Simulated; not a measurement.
# BaAu$_{5}$, a database entry at a rescaled volume

```
CELL_PARAMETERS angstrom
5.66848 0.00000 0.00000
-2.83424 4.90905 0.00000
0.00000 0.00000 4.52482
ATOMIC_POSITIONS crystal
Au 0.33330 0.66670 0.00000
Au 0.66660 0.33330 0.00000
Ba 0.00000 0.00000 0.00000
Au 0.50000 0.00000 0.50000
Au 0.50000 0.50000 0.50000
Au 0.00000 0.50000 0.50000
```

Level: a composed functional ({exchange: pbe, correlation: pbe}), no spin polarisation; 420 eV; 7×7×8 Γ-centred mesh; fermi-dirac occupations (width 0.1 eV); the program, fixed geometry.

(1) Give the Bader charges.

(2) Is the cell too large or too small?

(3) Describe some of the short contacts.

(4) Metal or insulator?

Origin: a database entry at a rescaled volume.

Results:

(1) Bader charges in e: Ba +1.33, Au -0.30 to -0.25. In the mean Ba gives up most and Au takes most.

(2) The pressure is 8.6 GPa (compression positive), so with the atoms held at these fractions the cell would first expand.

(3) Au–Au at 2.79 Å: least valence density 0.35 e/Å³ and ELF 0.24 there. Au–Ba at 3.27 Å: least valence density 0.14 e/Å³ and ELF 0.11 there. Both are smooth PAW fields, read partly inside the augmentation spheres.

(4) It is a metal, with about 2.3 states/eV a cell as the mean within 0.25 eV of the Fermi level.

Time and hardware: the run behind this (6 atoms in its input) needed 76 s (wall time) on one thread (processor not recorded). The program was a development build.
